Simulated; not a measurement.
All numbers below come from DFT PBE, scalar-relativistic, plane waves, PAW. All cells share a 420 eV cutoff and Γ-centred k meshes spaced about 0.3 Å⁻¹ or finer (0.25 for metals, 2π included). No spin polarisation.

A is a structure of LaZn5 on record, a measured cell (COD). B is the lowest cell that a search over 21 trial structures found without seeing A, relaxed at this level.

A.

Space group P6/mmm (No. 191). a = 5.465 Å, b = 5.465 Å, c = 4.257 Å, α = 90.00°, β = 90.00°, γ = 120.00°
```
atom  site  symmetry       x       y       z
  La    1a     6/mmm  0.0000  0.0000  0.0000
  Zn    2c      -6m2  0.3333  0.6667  0.0000
  Zn    3g       mmm  0.5000  0.0000  0.5000
```

B.

Space group P6/mmm (No. 191). a = 5.474 Å, b = 5.474 Å, c = 4.265 Å, α = 90.00°, β = 90.00°, γ = 120.00°
| atom | site | symmetry | x | y | z |
| --- | --- | --- | --- | --- | --- |
| La | 1a | 6/mmm | 0.0000 | 0.0000 | 0.0000 |
| Zn | 3g | mmm | 0.0000 | 0.5000 | 0.5000 |
| Zn | 2c | -6m2 | 0.3333 | 0.6667 | 0.0000 |

Question: Relax A in the same way. Is it the structure of B, and which is lower?

Answer: A relaxes into the same structure; its volume changes by 0.5 % to 18.44 Å³/atom. The two are level, and the search found it.

Some structure types and database cells were kept out of the candidates from the start, so a known form may be missing.

Time and hardware: 3 of the runs behind this (PBE cell relaxation; inputs of 6 atoms) took 13 to 16 s of wall time each, on one thread of AMD EPYC 9R45 (Zen 5). Launch command: `dft run input.yaml --threads 1 --pin off --max-ram 2560MiB --backend cpu --events-out ev --progress --plain --runs-dir out`. The hosts were shared with other jobs. The program was a development build.
